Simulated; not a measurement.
## A series in volume scale on LaZn

Results calculated with an electronic-structure code, not measured. Periodic Kohn-Sham DFT of a crystal at fixed atoms, scaled to volume_scale times the given cell; pressure positive in compression, energy less spherical unpolarised free atoms, largest_vzz the field gradient of largest size among the nuclei.

The cell before it is scaled or strained (space group Pm-3m, No. 221):
```
LaZn
1.0
      3.7562     0.0000     0.0000
      0.0000     3.7562     0.0000
      0.0000     0.0000     3.7562
La Zn
1 1
Direct
  0.00000 0.00000 0.00000
  0.50000 0.50000 0.50000
```

Settings of every row: method all-electron LAPW; functional PBE; relativity scalar; k mesh 9x9x9; filling fermi-dirac; smearing width 0.08 eV; basis error target 0.5 meV/atom; nucleus gaussian.

Atom start moment: 0 on all atoms.

Limits: no spin-orbit coupling on heavy atoms; the cell comes from a prototype or a list of computed structures and needn't be the stable phase.

| row | volume scale | V (Å³/atom) | pressure (GPa) | energy less free atoms (eV/atom) |
| --- | --- | --- | --- | --- |
| 1 | 0.9405 | 24.922 | 3.765 | -3.2796 |
| 2 | 0.97 | 25.703 | 1.996 | -3.2936 |
| 3 | 1 | 26.499 | ? | ? |
| 4 | 1.03 | 27.293 | -0.899 | -3.2983 |
| 5 | 1.06 | 28.088 | -2.057 | -3.2909 |

Question: what pressure and energy less free atoms should row 3 give?

Worked fit of pressure. Take u = (V_r/V)^(2/3) − 1 with V_r = 26.498 Å³ an atom, which is twice the finite (Eulerian) strain; such expansions in the strain, on which the Birch-Murnaghan equation of state is built, carry the rest volume and the bulk modulus. The shown rows have u = 0.04173, 0.02052, -0.01951, -0.0381. Least squares give pressure = 0.4411 + 72.26 × u + 176.51 × u² GPa; a straight line predicts inner rows, each left out in turn, worse (root mean square 0.16 against 0.0059 GPa). The rows lie off it by 0.001, -0.002, 0.003, -0.001. The pressure vanishes at u = -0.0062, or V = 26.75 Å³ an atom, and there the bulk modulus at fixed shape and fractions is B = −V dP/dV = (2/3)(1 + u) dP/du = 46.4 GPa. The withheld row has u = -3e-05, so the fit gives 0.4411 + 72.26 × (-3e-05) + 176.51 × (-3e-05)² = 0.439 GPa.

The calculation gave 0.443 GPa. The fit lies 0.004 GPa (0.069 % of the column's range) below it; its largest miss of a shown row is 0.003 GPa.

Worked fit of energy less free atoms. Take u = (V_r/V)^(2/3) − 1 with V_r = 26.498 Å³ an atom, which is twice the finite (Eulerian) strain; such expansions in the strain, on which the Birch-Murnaghan equation of state is built, carry the rest volume and the bulk modulus. The shown rows have u = 0.04173, 0.02052, -0.01951, -0.0381. Least squares give energy less free atoms = −3.29955 + 0.1093 × u + 8.831 × u² eV/atom; a straight line predicts inner rows, each left out in turn, worse (root mean square 0.0081 against 4e-05 eV/atom). All shown rows lie on it to the printed digit. Its lowest point lies at u = -0.0062, or V = 26.75 Å³ an atom, and the curvature there gives the bulk modulus at fixed shape and fractions, B = (4/9)(1 + u)² E″(u)/V = 46.4 GPa. The withheld row has u = -3e-05, so the fit gives −3.29955 + 0.1093 × (-3e-05) + 8.831 × (-3e-05)² = -3.2996 eV/atom.

The calculation gave -3.2995 eV/atom. The fit lies 0.0001 eV/atom (0.5 % of the column's range) below it, one unit of the last digit.

Run times: 5 timed runs behind this (inputs of 2 atoms) took 7.9 to 13 s of wall time each (median 8.4 s), on one thread (processor not recorded). The program was a development build.
